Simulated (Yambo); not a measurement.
A run of Yambo 5.3.0:

g0w00.in

```
gw0
dyson
el_el_corr
rim_cut
HF_and_locXC
ppa
em1d
RandQpts= 1000000
RandGvec= 50 RL
EXXRLvcs= 84 Ry
VXCRLvcs= 84 Ry
Chimod= "HARTREE"
% BndsRnXp
 1 | 68 |
%
NGsBlkXp= 12 Ry
% LongDrXp
 1 | 1 | 1 |
%
PPAPntXp= 27.21138 eV
% GbndRnge
 1 | 68 |
%
GTermKind= "BG"
DysSolver= "n"
ExtendOut
% QPkrange
 1 | 1 | 6 | 12 |
 20 | 20 | 6 | 12 |
 21 | 21 | 6 | 12 |
%
```

The input scf.in:

```
&CONTROL
  calculation = 'scf'
  prefix = 'pwscf'
  outdir = './tmp'
  pseudo_dir = './pseudo'
/
&SYSTEM
  ibrav = 0
  nat = 2
  ntyp = 2
  ecutwfc = 84
  nbnd = 14
  occupations = 'smearing'
  smearing = 'fd'
  degauss = 0.00367493
  force_symmorphic = .true.
/
&ELECTRONS
  conv_thr = 4d-10
  electron_maxstep = 120
  mixing_beta = 0.5
/
ATOMIC_SPECIES
Ti    47.8670 Ti.upf
Si    28.0850 Si.upf
CELL_PARAMETERS angstrom
   3.7989490000    0.0000000000    0.0000000000
   0.0000000000    1.8066970000    2.1394810000
   0.0000000000   -1.8066970000    2.1394810000
ATOMIC_POSITIONS crystal
Ti     0.0000000000    0.0448360000    0.0448360000
Si     0.5000000000    0.5566640000    0.5566640000
K_POINTS automatic
8 10 10 0 0 0
```

The input nscf.in:

```
&CONTROL
  calculation = 'nscf'
  prefix = 'pwscf'
  outdir = './tmp'
  pseudo_dir = './pseudo'
/
&SYSTEM
  ibrav = 0
  nat = 2
  ntyp = 2
  ecutwfc = 84
  nbnd = 68
  occupations = 'smearing'
  smearing = 'fd'
  degauss = 0.00367493
  force_symmorphic = .true.
/
&ELECTRONS
  conv_thr = 1d-08
  diago_full_acc = .true.
  diago_thr_init = 1d-06
/
ATOMIC_SPECIES
Ti    47.8670 Ti.upf
Si    28.0850 Si.upf
CELL_PARAMETERS angstrom
   3.7989490000    0.0000000000    0.0000000000
   0.0000000000    1.8066970000    2.1394810000
   0.0000000000   -1.8066970000    2.1394810000
ATOMIC_POSITIONS crystal
Ti     0.0000000000    0.0448360000    0.0448360000
Si     0.5000000000    0.5566640000    0.5566640000
K_POINTS automatic
4 4 4 0 0 0
```

Potentials or basis: PseudoDojo 0.4.1 SR PBEsol standard.

Run with:

```bash
$ OMP_NUM_THREADS=1 pw.x -in scf.in > scf.out
$ OMP_NUM_THREADS=1 pw.x -in nscf.in > nscf.out
$ cd tmp/pwscf.save; p2y; mv SAVE ../..; cd ../..
$ OMP_NUM_THREADS=1 yambo
$ OMP_NUM_THREADS=1 yambo -F g0w00.in -J g0w00 -C g0w00_out
```

Hardware: 1 thread of AMD EPYC 7R13 Processor (Zen 3), on a shared host.

Q: Estimate the wall time of this run.

A: It took 4.7 min on 1 thread of AMD EPYC 7R13 Processor (Zen 3), with other jobs on the host.
